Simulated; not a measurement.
## Structures of MnO: which is lowest?

Plane-wave DFT with scalar-relativistic PAW potentials, cutoff 420 eV, Γ-centred meshes chosen by cell and gap, Gaussian smearing with energies taken to zero width. Every cell was relaxed (cell and atoms) in a run of its own, within the symmetry of its start. Functional: PBEsol.

Relaxed structures (starts from databases or built by putting these elements on another compound's sites):
A. Fm-3m, 2 atoms in the computed cell, a = 4.339 Å; sites (symmetry × multiplicity) Mn m-3m × 4, O m-3m × 4; start: database
B. F-43m, 2 atoms in the computed cell, a = 4.713 Å; sites (symmetry × multiplicity) Mn -43m × 4, O -43m × 4; start: built

**Question.** Rank them by energy. Could pressure change the order?

**Answer.**
```csv
structure,group,E − E(lowest) (meV/atom),V (Å³/atom),gap on mesh (eV)
A,Fm-3m,0.0,10.21,0.00
B,F-43m,55,13.08,0.00
```

A is lowest, 55 meV/atom under B. The lowest is also the densest of these, so pressure wouldn't bring one of the others in at first order. Other structures may lie lower than all of these, and vibrations aren't counted.

The cell holds one magnetic atom, so it can only be ferromagnetic; an antiferromagnetic order may lie lower. Magnetic cells started from one order each; another order can shift an energy by tens of meV per atom.

Time and hardware: of two timed runs behind this (PBEsol cell relaxation; inputs of 2 atoms), the shorter needed 71 s of wall time and the longer 1.7 min, on one thread (processor not recorded). Launch command: `dft run input.yaml --threads 1 --pin off --max-ram 1331MiB --backend cpu --events-out ev --progress --plain --runs-dir out`. The program was a development build.
